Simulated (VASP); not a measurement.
A run of VASP 6.6.1:

Contents of INCAR:

```
PREC = Accurate ; ENCUT = 520
EDIFF = 1E-7 ; ISMEAR = -1
SIGMA = 0.05 ; LREAL = False
LASPH = True ; NELM = 100
ALGO = Normal ; ISIF = 2
LWAVE = False ; LCHARG = True
ISPIN = 2 ; MAGMOM = 2 2 0 0 0 0 0
LORBIT = 11 ; LMAXMIX = 4
GGA = PE ; LELF = True
LVHAR = True ; NBANDS = 41
```

Contents of KPOINTS:

```
Automatic mesh
0
Gamma
  9 9 6
```

The input POSCAR:

```
V2O5
1.0
    6.0850000000     -1.4950000000      0.0000000000
    6.0850000000      1.4950000000      0.0000000000
   -0.6930693642      0.0000000000      4.7800161983
V O
2 5
Direct
    0.8622000000      0.8622000000      0.6033000000
    0.1378000000      0.1378000000      0.3967000000
    0.6974000000      0.6974000000      0.6540000000
    0.3026000000      0.3026000000      0.3460000000
    0.3906000000      0.3906000000      0.8670000000
    0.6094000000      0.6094000000      0.1330000000
    0.0000000000      0.0000000000      0.5000000000
```

Potentials or basis: VASP PAW PBE potentials, release 64 (V_sv, O).

The run is started by

```sh
$ cat potpaw_PBE.64/V_sv/POTCAR potpaw_PBE.64/O/POTCAR > POTCAR
$ mpirun -np 1 vasp_std > vasp.out
```

Hardware: 1 thread of AMD EPYC 9R45 (Zen 5) (shared host).

Question: Estimate the wall time of this run.

Answer: Wall time 26 min on 1 thread of AMD EPYC 9R45 (Zen 5), with other jobs on the host, peak memory 0.77 GiB. Counts: scf iterations 21, k points 140.
